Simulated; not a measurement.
Crystal: Te2Pd (Merenskyite).

```xyz
3
Lattice="4.0365 0.0000 0.0000 -2.0183 3.4957 0.0000 0.0000 0.0000 5.1262" Properties=species:S:1:pos:R:3 pbc="T T T"
Te    2.0183    1.1652    3.8446
Te    0.0000    2.3305    1.2815
Pd    0.0000    0.0000    0.0000
```

| Quantity | Value |
| --- | --- |
| Program | unnamed code |
| Task | relaxation of cell and atoms |
| Functional | PBE |
| Dispersion | D3(BJ) |
| Potentials or basis | built-in PAW |
| Cutoff | 420 eV (not typed: the program's choice for these potentials) |
| k mesh | 8 × 8 × 5 |
| Occupations | fermi-dirac, width 0.05 eV |
| Spin | no spin polarisation |

At the start: volume 24.11 Å³/atom.

Q: How do energy, volume and symmetry change on relaxing?

A: It ends after 6 steps and the volume is 23.88 Å³/atom (-0.9 %); space group P-3m1 (No. 164, to 0.05 Å).

The path:
```
step  energy change (eV)  largest force (eV/Å)  volume (Å³)
   1              0.0000                0.9714        72.33
   2             -0.0368                0.7071        72.53
   3             -0.1010                0.0604        72.24
   4             -0.1025                0.0169        71.48
   5             -0.1026                0.0000        71.65
   6             -0.1025                0.0000        71.65
```

Final structure:
```cif
data_structure
_symmetry_space_group_name_H-M 'P 1'
_symmetry_Int_Tables_number 1
_cell_length_a 4.0472
_cell_length_b 4.0472
_cell_length_c 5.0509
_cell_angle_alpha 90.000
_cell_angle_beta 90.000
_cell_angle_gamma 120.000
_cell_volume 71.65
loop_
_atom_site_label
_atom_site_type_symbol
_atom_site_fract_x
_atom_site_fract_y
_atom_site_fract_z
_atom_site_occupancy
Te1 Te 0.66667 0.33333 0.72807 1
Te2 Te 0.33333 0.66667 0.27193 1
Pd1 Pd 0.00000 0.00000 0.00000 1
```

Caveat: the plane-wave basis is chosen anew once the cell has moved, so the energies of steps on either side of that aren't comparable.

Cost: the PBE+D3(BJ) cell relaxation behind this (3 atoms in its input) took 69 s of wall time on 2 threads of Intel Xeon at 2.5 GHz (Skylake/Cascade Lake), with a peak memory of 0.43 GiB. The command was `dft run input.yaml --threads 2 --pin off --max-ram 5632MiB --backend cpu --events-out ev --progress --plain --runs-dir out`. The host was shared, so the time is rough. The program was a development build.
